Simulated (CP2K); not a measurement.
# CsH: atomic charges with RPBE+D3(BJ)

Crystal: CsH.

```
Cs H
1.0
     3.81841    0.00000    0.00000
     0.00000    3.81841    0.00000
     0.00000    0.00000    3.81841
Cs H
1 1
Direct
  0.00000 0.00000 0.00000
  0.50000 0.50000 0.50000
```

The cell comes from a database or a generator and needn't be the stable form of this composition.

| Quantity | Value |
| --- | --- |
| Program | CP2K 2026.2 |
| Task | atomic charges |
| Functional | RPBE |
| Dispersion | D3(BJ) |
| Potentials or basis | POTENTIAL_UZH Cs GTH-PBE-q9, H GTH-PBE-q1; TZVP-MOLOPT-PBE-GTH basis |
| Density cutoff | 7483 eV |
| k mesh | 7 × 7 × 7 |
| Occupations | gaussian, width 0.01 eV |
| Spin | no spin polarisation |
| SCF solver | diagonalisation with k points |
| Quickstep method | GPW |
| EPS_DEFAULT | 1.0E-10 |
| EPS_SCF | 1.0E-6 |
| MAX_SCF | 100 |
| SCF_GUESS | ATOMIC |
| k points reduced by the point group | yes |
| Mesh centred on Gamma | yes |
| CHOLESKY | OFF |
| EPS_EIGVAL | 1.0E-7 |
| MIXING METHOD | BROYDEN_MIXING |
| MIXING ALPHA | 0.4 |
| NBUFFER | 8 |
| NGRIDS | 4 |
| Basis sets | Cs TZVP-MOLOPT-PBE-GTH-q9, H TZVP-MOLOPT-PBE-GTH-q1 |
| Potentials | Cs GTH-PBE-q9 of POTENTIAL_UZH, H GTH-PBE-q1 of POTENTIAL_UZH |
| D3 from the s-dftd3 library (D3_REFERENCE_CODE) | yes |
| ADDED_MOS | [10] |
| Hirshfeld SHAPE_FUNCTION | DENSITY |
| VORONOI_RADII | COVALENT |
| REL_CUTOFF (Ry) | 60 Ry |
| MIXING BETA (1/bohr) | 1.5 1/bohr |
| CUTOFF of the grids | 550 Ry |
| Cutoff radius of the dispersion sum (A) | 20 |

```json
{
 "Pressure": "-5.8 GPa",
 "Band gap on the k mesh": "3.26 eV, indirect (least direct gap 3.29 eV)",
 "Mulliken charges": "Cs +0.46; H -0.46 e",
 "Hirshfeld charges": "Cs +0.29; H -0.29 e",
 "Voronoi charges": "Cs +0.14; H -0.14 e"
}
```

Levels at points of the mesh, in eV from the valence-band top:
| k point | band 3 | band 4 | band 5 | band 6 | band 7 | band 8 |
| --- | --- | --- | --- | --- | --- | --- |
| (0.00, 0.00, 0.00) | -7.82 | -7.82 | -1.69 | 3.73 | 3.73 | 7.50 |

It took 24 s on 1 thread of Arm Neoverse V1, with other jobs on the host, peak memory 0.29 GiB.

Caveat: Mulliken charges move with the basis; the potentials were made for another functional, which shifts forces and pressure; spin-orbit coupling is left out, which moves the levels of the heavy elements; an odd mesh through Γ misses points on the zone boundary, where band edges often lie; the basis of atomic orbitals isn't converged, which shifts pressures, moduli and gaps.
